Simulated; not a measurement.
Input for the program (plane-wave DFT), LiCrS$_{2}$:

```yaml
crystal:
  lattice:
    - [3.4943033046, 0.0, 0.0]
    - [-1.7471516523, 3.0261554303, 0.0]
    - [0.0, 0.0, 5.97137878]
  atoms:
    - { symbol: Li, position: [0.0, 0.0, 0.5] }
    - { symbol: Cr, position: [0.0, 0.0, 0.0], spin: 2.96 }
    - { symbol: S, position: [0.6666666667, 0.3333333333, 0.77636454] }
    - { symbol: S, position: [0.3333333333, 0.6666666667, 0.22363546] }
basis:
  ecutwfc: 220
kpoints:
  mp_grid: { grid: [3, 3, 2] }
hamiltonian:
  xc: pbe
scf:
  occupations: { method: methfessel_paxton, width: "0.01 Ry" }
  lower_state_search: "off"
  convergence: { dr2_threshold: "1e-7 eV" }
output:
  forces: true
  stress: true
  eigenvalues: true
  populations: true
  efg: {}
magnetization:
  spin_polarized: true
```

Command:

```bash
dft run input.yaml --threads 1 --pin off --max-ram 1331MiB --backend cpu --events-out ev --progress --plain --runs-dir out
```

Output, shortened (HF is the Harris–Foulkes energy, dr2 the density residual in eV):

```text
k-points: 6 of 18
Initial density: superposition of atomic densities
Starting moments: Σ|m| = 2.96 μB on 1 of 4 sites
SCF iter   1: HF=-5386.778976 eV  Δρ=5.53e-2 (↑5.53e-2 ↓4.71e-2) dr2=6.77e0  dr2_m=1.68e-1  M=2.943 μB ∫|m|=3.082 μB
spin=Collinear: Resta preconditioning applied to the charge; magnetization (m = ρ↑ − ρ↓) channel mixes plain (no charge-response kernel on spin).
SCF iter   2: HF=-5385.378026 eV  S|Δr|=    0.00e0  Δρ=2.35e-2 (↑2.35e-2 ↓1.99e-2) dr2=1.89e-1  dr2_m=1.97e-1  M=3.000 μB ∫|m|=3.259 μB
SCF iter   3: HF=-5385.432144 eV  S|Δr|=    0.00e0  Δρ=2.12e-2 (↑2.12e-2 ↓1.28e-2) dr2=1.73e-1  dr2_m=1.25e-1  M=3.000 μB ∫|m|=3.288 μB
SCF iter   4: HF=-5385.546848 eV  S|Δr|=    0.00e0  Δρ=8.46e-3 (↑8.46e-3 ↓8.06e-3) dr2=2.02e-1  dr2_m=4.40e-3  M=3.000 μB ∫|m|=3.298 μB
   ...
SCF iter   8: HF=-5385.524966 eV  S|Δr|=    0.00e0  Δρ=1.79e-5 (↑1.47e-5 ↓1.79e-5) dr2=7.10e-7  dr2_m=1.16e-8  M=3.000 μB ∫|m|=3.324 μB
SCF iter   9: F=-5385.524967 eV  HF=-5385.524967 eV  S|Δr|=    0.00e0  Δρ=4.86e-6 (↑4.86e-6 ↓4.30e-6) dr2=6.07e-8  dr2_m=6.65e-10  M=3.000 μB ∫|m|=3.324 μB
SCF iter  10: F=-5385.524967 eV  HF=-5385.524967 eV  S|Δr|=    0.00e0  Δρ=1.32e-6 (↑1.32e-6 ↓1.03e-6) dr2=3.71e-9  dr2_m=3.06e-11  M=3.000 μB ∫|m|=3.324 μB
SCF 1 converged in 10 iterations: F = -5385.524967 eV  dr2 = 3.71e-9
this state was not tested for a lower state beside it, because cold or Methfessel-Paxton smearing, or corrected tetrahedra, fill the levels in a way that the test cannot read (fill_not_monotonic; see scf.lower_state_search)
SCF converged after 10 iterations
an eigenvalue changed by more than its tolerance at an iteration that met the thresholds in force, so the SCF went on 1 time: the last check found none over its tolerance
Magnetization: 3.0000 μB (16.0000 up, 13.0000 down)
Absolute magnetization: 3.3235 μB (∫|ρ↑−ρ↓|, with the PAW one-centre terms)
Per-site moments (μB) at R_I (Å): [(0.0024, 1.0751), (2.7455, 0.9979), (-0.0531, 0.9979), (-0.0531, 0.9979)]
Free energy (F): -5385.524967 eV
E sigma→0 (E₀):  -5385.524967 eV
Fermi energy:    8.097295 eV
Step filling:    the computed levels leave a gap of 1.3249 eV = 9.7 smearing widths at the electron count; against every level under it full and every level over it empty, smearing changes F+E_penalty+E_count by +6.97e-10 meV and its σ→0 estimate by -7.75e-9 meV
--- Forces (eV/Å), atoms counted from 1 ---
  atom   1  Li     0.00000000     0.00000000     0.00000000
  atom   2  Cr     0.00000000     0.00000000     0.00000000
  atom   3  S      0.00000000    -0.00000000     0.21404056
  atom   4  S      0.00000000     0.00000000    -0.21404056
--- Stress (GPa, compression-positive) ---
       -0.881661      -0.000000      -0.000000
        0.000000      -0.881661       0.000000
        0.000000       0.000000      -1.339036
  P = ⅓ Tr σ = -1.0341 GPa (-10.341 kbar)
--- PAW observables at the nuclei: V_zz in 10²¹ V/m², potentials from the cell's mean, atoms counted from 1 ---
  atom   1  Li V_zz =    -0.016230   η = 0.0000   by run symmetry: allowed
            electrostatic potential = -168.574120 V   contact ρ = 94.350857 e/Å³   contact ρ_s (e/Å³): all electrons -0.000177, valence +0.001271
  atom   2  Cr V_zz =    +0.484123   η = 0.0000   by run symmetry: allowed
            electrostatic potential = -2849.485161 V   contact ρ = 76319.704313 e/Å³   contact ρ_s (e/Å³): all electrons -0.793684, valence +3.198362
  atom   3  S  V_zz =    -0.026861   η = 0.0000   by run symmetry: allowed
            electrostatic potential = -1633.653013 V   contact ρ = 19765.745953 e/Å³   contact ρ_s (e/Å³): all electrons -0.002988, valence -0.018316
  atom   4  S  V_zz =    -0.026861   η = 0.0000   by run symmetry: allowed
            electrostatic potential = -1633.653013 V   contact ρ = 19765.745953 e/Å³   contact ρ_s (e/Å³): all electrons -0.002988, valence -0.018316
```

Settings here are deliberately varied, not converged.

Time and hardware: of two timed runs behind this (PBE single point; inputs of 4 atoms), the shorter took 6.9 s of wall time and the longer 9.6 s, on one thread (processor not recorded). The program was a development build.
